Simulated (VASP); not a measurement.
# Ba7Cl8F8 (a cell with a defect) in VASP: single point with PBE

Aim: the single point of Ba7Cl8F8 (a cell with a defect) with PBE.

Everything below comes from runs of VASP 6.6.1. Logs are shortened: lines on timing, memory, paths and dates and some standing lists are left out, and cuts for length are marked.

### Step 1. The cell of the first run

The cell holds a defect, 23 atoms: a = 8.863 Å, b = 8.863 Å, c = 9.641 Å, α = 117.37°, β = 117.37°, γ = 90.00°.

### Step 2. Single point, PBE (atoms taken out, then relaxed in part)

Contents of INCAR:

```
PREC     = Accurate       # precision mode
ENCUT    = 520            # plane-wave cutoff, eV
EDIFF    = 1E-6           # SCF threshold, eV
ISMEAR   = 0              # smearing method
SIGMA    = 0.05           # smearing width, eV
LREAL    = False          # projectors in reciprocal space
LASPH    = True           # aspherical terms in the spheres
NELM     = 120            # most SCF steps
ALGO     = Normal         # electronic algorithm
ISIF     = 2              # what is computed and relaxed
LWAVE    = False          # write WAVECAR
LCHARG   = True           # write CHGCAR
GGA      = PE             # functional
LELF     = True           # ELF
LVHAR    = True         
NBANDS   = 108            # bands
NELECT   = 184.0        
GGA_COMPAT= False
```

Contents of KPOINTS:

```
regular mesh
0
Gamma
  4 4 4
```

Contents of POSCAR:

```
Ba7Cl8F8
1.0
    0.0000000000      8.8631323141      0.0000000000
   -8.8631323141      0.0000000000      0.0000000000
    4.4315661570     -4.4315661570      7.3255831242
Ba Cl F
7 8 8
Direct
    0.0968483538      0.3502576065      0.1971059603
    0.6002576065      0.8468483538      0.1971059603
    0.0968483538      0.8468483538      0.1971059603
    0.6470331826      0.8970331826      0.7940663653
    0.1446891920      0.8946891920      0.7893783839
    0.6002576065      0.3502576065      1.1971059603
    0.1470331826      0.3970331826      0.7940663653
    0.8318283342      0.5818283342      0.6398895210
    0.3080611867      0.5818283342      0.6398895210
    0.8318283342      0.0580611867      0.6398895210
    0.3080611867      0.0580611867      0.6398895210
    0.4177345279      0.1677345279      0.3354690558
    0.9321232351      0.1821232351      0.3642464701
    0.4321232351      0.6821232351      0.3642464701
    0.9215705360      0.6715705360      0.3431410720
    0.4966987601     -0.0014764554     -0.0029529107
    0.0003483291     -0.0014764554     -0.0029529107
    0.4828737732      0.5104272639      0.0208545279
    0.0379807547      0.5104272639      0.0208545279
    0.7604272639      0.7879807547      0.0208545279
    0.2485235446      0.7503483291     -0.0029529107
    0.7604272639      0.2328737732      0.0208545279
    0.2485235446      0.2466987601     -0.0029529107
```

Potentials or basis: VASP PAW PBE potentials, release 64 (Ba_sv, Cl, F).

On the command line:

```console
$ cat potpaw_PBE.64/Ba_sv/POTCAR potpaw_PBE.64/Cl/POTCAR potpaw_PBE.64/F/POTCAR > POTCAR
$ mpirun -np 1 vasp_std > vasp.out
```

OUTCAR:

```text
PREC = Accurate
   ENCUT = 520
   EDIFF = 1E-6
   ISMEAR = 0
   LREAL = False
   LASPH = True
   NELM = 120
   ISIF = 2
   GGA = PE
   NELECT = 184.0

 ion  position               nearest neighbor table
   1  0.097  0.350  0.197-  19 2.56  22 2.56  23 2.67  17 2.67   9 3.25  15 3.29  12 3.31  13 3.36
                            14 3.36   7 4.31   4 4.31   5 4.34   3 4.40   6 4.40   6 4.46   3 4.46
   2  0.600  0.847  0.197-  20 2.56  18 2.56  16 2.67  21 2.67  10 3.25  15 3.29  12 3.31  14 3.36
                            13 3.36   4 4.31   7 4.31   5 4.34   3 4.40   6 4.40   6 4.46   3 4.46
   3  0.097  0.847  0.197-  19 2.56  20 2.56  17 2.67  21 2.67  11 3.25  15 3.29  12 3.31  14 3.36
                            13 3.36   7 4.31   4 4.31   5 4.34   1 4.40   2 4.40   2 4.46   1 4.46
   4  0.647  0.897  0.794-  20 2.58  22 2.58  16 2.68  17 2.68  14 3.15  10 3.33   8 3.33  11 3.33
                             9 3.33   2 4.31   3 4.31   6 4.31   1 4.31   5 4.43   5 4.43
   5  0.145  0.895  0.789-  16 2.67  23 2.67  21 2.67  17 2.67  11 3.18  10 3.18   9 3.18   8 3.18
                            15 3.27   6 4.34   1 4.34   2 4.34   3 4.34   7 4.43   4 4.43   7 4.43
   6  0.600  0.350  0.197-  18 2.56  22 2.56  16 2.67  23 2.67   8 3.25  15 3.29  12 3.31  14 3.36
                            13 3.36   7 4.31   4 4.31   5 4.34   1 4.40   2 4.40   2 4.46   1 4.46
   7  0.147  0.397  0.794-  19 2.58  18 2.58  23 2.68  21 2.68  13 3.15   9 3.33   8 3.33  11 3.33
                            10 3.33   1 4.31   3 4.31   6 4.31   2 4.31   5 4.43   5 4.43
   8  0.832  0.582  0.640-   5 3.18   6 3.25   4 3.33   7 3.33
   9  0.308  0.582  0.640-   5 3.18   1 3.25   7 3.33   4 3.33
  10  0.832  0.058  0.640-   5 3.18   2 3.25   4 3.33   7 3.33
  11  0.308  0.058  0.640-   5 3.18   3 3.25   4 3.33   7 3.33
  12  0.418  0.168  0.335-   6 3.31   2 3.31   1 3.31   3 3.31
  13  0.932  0.182  0.364-   7 3.15   1 3.36   6 3.36   3 3.36   2 3.36
  14  0.432  0.682  0.364-   4 3.15   2 3.36   6 3.36   3 3.36   1 3.36
  15  0.922  0.672  0.343-   5 3.27   3 3.29   1 3.29   2 3.29   6 3.29
  16  0.497  0.999  0.997-   2 2.67   6 2.67   5 2.67   4 2.68
  17  0.000  0.999  0.997-   3 2.67   1 2.67   5 2.67   4 2.68
  18  0.483  0.510  0.021-   6 2.56   2 2.56   7 2.58
  19  0.038  0.510  0.021-   1 2.56   3 2.56   7 2.58
  20  0.760  0.788  0.021-   2 2.56   3 2.56   4 2.58
  21  0.249  0.750  0.997-   3 2.67   2 2.67   5 2.67   7 2.68
  22  0.760  0.233  0.021-   6 2.56   1 2.56   4 2.58
  23  0.249  0.247  0.997-   1 2.67   6 2.67   5 2.67   7 2.68

  LATTYP: Found a body centered tetragonal cell.
 ALAT       =     8.8631323141
 C/A-ratio  =     1.6530460935

  Lattice vectors:

 A1 = (   4.4315661571,   4.4315661570,  -7.3255831242)
 A2 = (  -4.4315661570,  -4.4315661571,  -7.3255831242)
 A3 = (  -4.4315661571,   4.4315661571,   7.3255831242)

Analysis of symmetry for initial positions (statically):
=====================================================================
 Subroutine PRICEL returns:
 Original cell was already a primitive cell.

 Routine SETGRP: Setting up the symmetry group for a
 body centered tetragonal supercell.

 Subroutine GETGRP returns: Found  8 space group operations
 (whereof  2 operations were pure point group operations)
 out of a pool of 16 trial point group operations.

The static configuration has the point symmetry C_1h.
 The point group associated with its full space group is C_4v.

Analysis of symmetry for dynamics (positions and initial velocities):
=====================================================================
 Subroutine PRICEL returns:
 Original cell was already a primitive cell.

 Routine SETGRP: Setting up the symmetry group for a
 body centered tetragonal supercell.

 Subroutine GETGRP returns: Found  8 space group operations
 (whereof  2 operations were pure point group operations)
 out of a pool of 16 trial point group operations.

The dynamic configuration has the point symmetry C_1h.
 The point group associated with its full space group is C_4v.

 Subroutine INISYM returns: Found  8 space group operations
 (whereof  2 operations are pure point group operations),
 and found     1 'primitive' translations

----------------------------------------------------------------------------------------

                                     Primitive cell

  volume of cell :     575.4620

  direct lattice vectors                    reciprocal lattice vectors
     0.000000000  8.863132314  0.000000000     0.000000000  0.112826929  0.068253952
    -8.863132314  0.000000000  0.000000000    -0.112826929  0.000000000  0.068253952
     4.431566157 -4.431566157  7.325583124     0.000000000  0.000000000  0.136507904

  length of vectors
     8.863132314  8.863132314  9.640628886     0.131865530  0.131865530  0.136507904

  position of ions in fractional coordinates (direct lattice)
     0.096848354  0.350257607  0.197105960
     0.600257607  0.846848354  0.197105960
     0.096848354  0.846848354  0.197105960
     0.647033183  0.897033183  0.794066365
     0.144689192  0.894689192  0.789378384
     0.600257607  0.350257607  0.197105960
[... 15 lines left out ...]
     0.760427264  0.232873773  0.020854528
     0.248523545  0.246698760  0.997047089

  ion indices of the primitive-cell ions
   primitive index   ion index
                 1           1
                 2           2
                 3           3
                 4           4
                 5           5
                 6           6
[... 15 lines left out ...]
                22          22
                23          23

----------------------------------------------------------------------------------------

 KPOINTS: regular mesh

Automatic generation of k-mesh.
 Grid dimensions read from file:
 generate k-points for:    4    4    4

 Generating k-lattice:

  Cartesian coordinates                     Fractional coordinates (reciprocal lattice)
     0.000000000  0.028206732  0.017063488     0.250000000  0.000000000  0.000000000
    -0.028206732  0.000000000  0.017063488     0.000000000  0.250000000  0.000000000
     0.000000000  0.000000000  0.034126976     0.000000000  0.000000000  0.250000000

  Length of vectors
     0.032966382  0.032966382  0.034126976

  Shift w.r.t. Gamma in fractional coordinates (k-lattice)
     0.000000000  0.000000000  0.000000000

 Subroutine IBZKPT returns following result:
 ===========================================

 Found     13 irreducible k-points:

 Following reciprocal coordinates:
            Coordinates               Weight
  0.000000  0.000000  0.000000      1.000000
  0.250000  0.000000  0.000000      8.000000
  0.500000  0.000000  0.000000      4.000000
  0.250000  0.250000  0.000000      8.000000
  0.500000  0.250000  0.000000     16.000000
 -0.250000  0.250000  0.000000      4.000000
  0.500000  0.500000  0.000000      2.000000
  0.000000  0.000000  0.250000      2.000000
  0.250000  0.000000  0.250000      8.000000
  0.500000  0.000000  0.250000      4.000000
  0.250000  0.250000  0.250000      4.000000
  0.500000  0.500000  0.250000      2.000000
  0.000000  0.000000  0.500000      1.000000
   k-points           NKPTS =     13   k-points in BZ     NKDIM =     13   number of bands    NBANDS=    108
   number of dos      NEDOS =    301   number of ions     NIONS =     23
   total plane-waves  NPLWV = 352800
   dimension x,y,z NGX =    70 NGY =   70 NGZ =   72
   dimension x,y,z NGXF=   140 NGYF=  140 NGZF=  144
   ions per type =               7   8   8
   NGX,Y,Z   is equivalent  to a cutoff of  13.13, 13.13, 12.42 a.u.
   NGXF,Y,Z  is equivalent  to a cutoff of  26.26, 26.26, 24.83 a.u.
 SYSTEM =  unknown system
   PREC   = accura    normal or accurate (medium, high low for compatibility)
   ISTART =      0    job   : 0-new  1-cont  2-samecut
   ICHARG =      2    charge: 1-file 2-atom 10-const
   ISPIN  =      1    spin polarized calculation?
   LNONCOLLINEAR =      F non collinear calculations
   LSORBIT =      F    spin-orbit coupling
   LASPH  =      T    aspherical Exc in radial PAW
   ENCUT  =  520.0 eV  38.22 Ry    6.18 a.u.  16.48 16.48 17.93*2*pi/ulx,y,z
   NELM   =    120;   NELMIN=  2; NELMDL= -5     # of ELM steps
   EDIFF  = 0.1E-05   stopping-criterion for ELM
   LREAL  =      F    real-space projection
   EDIFFG = 0.1E-04   stopping-criterion for IOM
   NSW    =      0    number of steps for IOM
   IBRION =     -1    ionic relax: 0-MD 1-quasi-New 2-CG
   NFREE  =      0    steps in history (QN), initial steepest desc. (CG)
   ISIF   =      2    stress and relaxation
   ISYM   =      2    0-nonsym 1-usesym 2-fastsym
   POTIM  = 0.5000    time-step for ionic-motion
   TEBEG  =    0.0;   TEEND  =   0.0 temperature during run
   PSTRESS=    0.0 pullay stress
   NELECT =     184.0000    total number of electrons
   NUPDOWN=      -1.0000    fix difference up-down
   EMIN   =  10.00;   EMAX   =-10.00  energy-range for DOS
   EFERMI =   0.00;   METHOD = LEGACY
   ISMEAR =     0;   SIGMA  =   0.05  broadening in eV -4-tet -1-fermi 0-gaus
   EFERMI_NEDOS =   21; number of points for ismear=-14 and -15
   IALGO  =     38    algorithm
   IMIX   =      4    mixing-type and parameters
     AMIX     =   0.40;   BMIX     =  1.00
     AMIX_MAG =   1.60;   BMIX_MAG =  1.00
  volume/ion in A,a.u.               =      25.02       168.84
  Fermi-wavevector in a.u.,A,eV,Ry     =   1.119460  2.115473 17.050692  1.253191
  Thomas-Fermi vector in A             =   2.256099
   LORBIT       =      0    0 simple, 1 ext, 2 COOP (PROOUT), +10 PAW based schemes
   GGA     = PE    functional components
   LHFCALC =     F    Hartree Fock is set to
   AEXX    =    0.0000 exact exchange contribution
   IVDW    =     0    specifies the selected vdW correction
   LEPSILON=     F    determine dielectric tensor
   LRPA    =     F    only Hartree local field effects (RPA)
 non-spin polarized calculation
 Gauss-broadening in eV      SIGMA  =   0.05
  energy-cutoff  :      520.00
  volume of cell :      575.46
 maximum number of plane-waves:     15532
 NGX is ok and might be reduce to    70
   NGX = 33   NGY = 33   NGZ = 35

 number of electron     183.9999986 magnetization

 Free energy of the ion-electron system (eV)
  ---------------------------------------------------
  ext. energy  EPLUGINS =         0.00000000
  ---------------------------------------------------
  free energy    TOTEN  =      -111.22487824 eV

  energy without entropy =     -111.22487824  energy(sigma->0) =     -111.22487824

 E-fermi :  -0.3226     XC(G=0):  -8.5307

 val. band max:       -0.6209640383   @ k =   0.0000   0.0000   0.0000
 cond. band min:       4.9654339287   @ k =   0.0000   0.0000   0.0000
 fundamental gap:      5.5863979670
 Fermi energy:        -0.3226243275

 k-point     1 :       0.0000    0.0000    0.0000
  band No.  band energies     occupation
      1     -25.4644      2.00000
      2     -25.3678      2.00000
      3     -25.3678      2.00000
      4     -25.3160      2.00000
      5     -25.3035      2.00000
      6     -25.3011      2.00000
[... 1380 lines left out ...]
    103       6.7832      0.00000
    104       6.8136      0.00000
 [bands above 104 left out]

------------------------ aborting loop because EDIFF is reached ----------------------------------------

  FORCE on cell =-STRESS in cart. coord.  units (eV):
  Direction    XX          YY          ZZ          XY          YZ          ZX
  --------------------------------------------------------------------------------------
  -------------------------------------------------------------------------------------
  Total       15.5472477     15.5472477     16.0520751      0.0000000      0.0000000     -0.0000000
  in kB       43.2859978     43.2859978     44.6915171      0.0000000      0.0000000     -0.0000000
  external PRESSURE =      43.7545042 kB  Pullay stress =       0.0000000 kB

 VOLUME and BASIS-vectors are now :
 -----------------------------------------------------------------------------
  energy-cutoff  :      520.00
  volume of cell :      575.46
      direct lattice vectors                 reciprocal lattice vectors
     0.000000000  8.863132314  0.000000000     0.000000000  0.112826929  0.068253952
    -8.863132314  0.000000000  0.000000000    -0.112826929  0.000000000  0.068253952
     4.431566157 -4.431566157  7.325583124     0.000000000  0.000000000  0.136507904

 POSITION                                       TOTAL-FORCE (eV/Angst)
 -----------------------------------------------------------------------------------
     -2.23089     -0.01511      1.44392         0.027734      0.027734      0.152568
     -6.63224      4.44667      1.44392        -0.027734     -0.027734      0.152568
     -6.63224     -0.01511      1.44392        -0.027734      0.027734      0.152568
     -4.43157      2.21578      5.81700         0.000000     -0.000000     -0.153794
     -4.43157     -2.21578      5.78266         0.000000     -0.000000     -0.076572
     -2.23089      4.44667      1.44392         0.027734     -0.027734      0.152568
[... 15 lines left out ...]
     -1.97157      6.64735      0.15277        -0.050133     -0.000000     -0.047945
      2.23196     -2.21578      7.30395         0.017127     -0.000000     -0.011105
 -----------------------------------------------------------------------------------
    total drift:                                0.000091     -0.000089      0.002517

  FREE ENERGIE OF THE ION-ELECTRON SYSTEM (eV)
  ---------------------------------------------------
  free  energy   TOTEN  =      -111.2248782362 eV

  energy  without entropy=     -111.2248782362  energy(sigma->0) =     -111.22487824
```

Run time: 1.5 h. Hardware: 1 thread of Intel Xeon 8259CL, shared host; peak memory 1.1 GiB.

Results:

```
Free energy   : -111.2249 eV
Largest force : 0.158 eV/Å
```

Forces on the atoms (eV/Å):
```
Ba   0.028  0.028  0.153
Ba  -0.028 -0.028  0.153
Ba  -0.028  0.028  0.153
Ba   0.000  0.000 -0.154
Ba   0.000  0.000 -0.077
Ba   0.028 -0.028  0.153
Ba   0.000  0.000 -0.154
Cl   0.013 -0.013  0.005
Cl   0.013  0.013  0.005
Cl  -0.013 -0.013  0.005
Cl  -0.013  0.013  0.005
Cl   0.000  0.000  0.018
Cl   0.000  0.000 -0.019
Cl   0.000  0.000 -0.019
Cl   0.000  0.000  0.011
F    0.000 -0.017 -0.011
F    0.000  0.017 -0.011
F    0.000  0.050 -0.048
F    0.000 -0.050 -0.048
F    0.050  0.000 -0.048
F   -0.017  0.000 -0.011
F   -0.050  0.000 -0.048
F    0.017  0.000 -0.011
```

Caveat: the cell carries a net charge on a neutralising background, which shifts energy and pressure; the cell differs from its parent crystal (atoms taken out, then relaxed in part); the cell is charged against a uniform background, so pressure and absolute levels hang on convention; spin-orbit coupling is left out, which moves the levels of the heavy elements.
